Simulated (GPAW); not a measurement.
Runs of GPAW 26.7.0 on TiC. It takes space group Fm-3m (No. 225, cubic). The conventional cell has a = 4.331 Å, b = 4.331 Å, c = 4.331 Å, α = 90.00°, β = 90.00°, γ = 90.00°. Around Ti (site symmetry m-3m) lie 6 C at 2.17 Å. C (site symmetry m-3m) is surrounded by 6 Ti at 2.17 Å. The cell is a database's computed one.

```csv
task,level,potentials or basis,cell,smearing,optimizer,fmax,max steps,convergence,eigensolver,gap on the mesh (eV),pressure (GPa),relaxed volume (Å³/atom)
relaxation of cell and atoms,revPBE+D4,"the program's PAW data sets (release 1.2.1) made for this functional, pw",relaxed,fermi-dirac 0.05 eV,BFGS,0.01 eV/Å,40,density=1e-05 forces=0.0001,-,none,0.1,9.94
single point,PBE,"GPAW PAW data sets (gpaw-data 1.2.1), pw",as given,gaussian 0.03 eV,-,-,-,-,-,none,(a),-
relaxation of cell and atoms,BLYP+D3(BJ),"PAW data sets generated in the run's folder for this functional, pw",relaxed,fermi-dirac 0.05 eV,FIRE,0.01 eV/Å,100,density=1e-05 forces=0.0001,davidson,none,-0.1,9.85
relaxation of cell and atoms,BLYP+D4,"PAW data sets generated in the run's folder for this functional, pw",relaxed,fermi-dirac 0.05 eV,BFGS,0.02 eV/Å,40,density=1e-05 forces=0.0001,davidson,none,0.0,10.13
relaxation of cell and atoms,revPBE+D3(BJ),"the program's PAW data sets (release 1.2.1) made for this functional, pw",relaxed to 2 GPa,improved-tetrahedron-method,LBFGS,0.02 eV/Å,60,density=1e-05 forces=0.0001,-,none,2.0,-
```

Alike in all rows: no spin polarisation; k mesh 11 × 11 × 11; cutoff (eV) 800.

Q: Estimate the missing entries.

A: (a) 0.9.

Caveats: the real-space grid changes only in steps as the cell moves (some runs); pairwise dispersion overbinds metals, which lowers pressure and volume (some runs).

A gap of «none» marks a metal or a gap under the smearing width.

Wall-clock times with 2 atoms in the input: PBE single point, 19 s; revPBE+D3(BJ) cell relaxation, 67 s; revPBE+D4 cell relaxation, 1.7 min; BLYP+D4 cell relaxation, 1.7 min; BLYP+D3(BJ) cell relaxation, 2 min. They ran on one thread of Intel Xeon Platinum 8259CL (Skylake/Cascade Lake). The times give a sense of scale, and aren't a controlled comparison. The hosts were shared with other jobs.
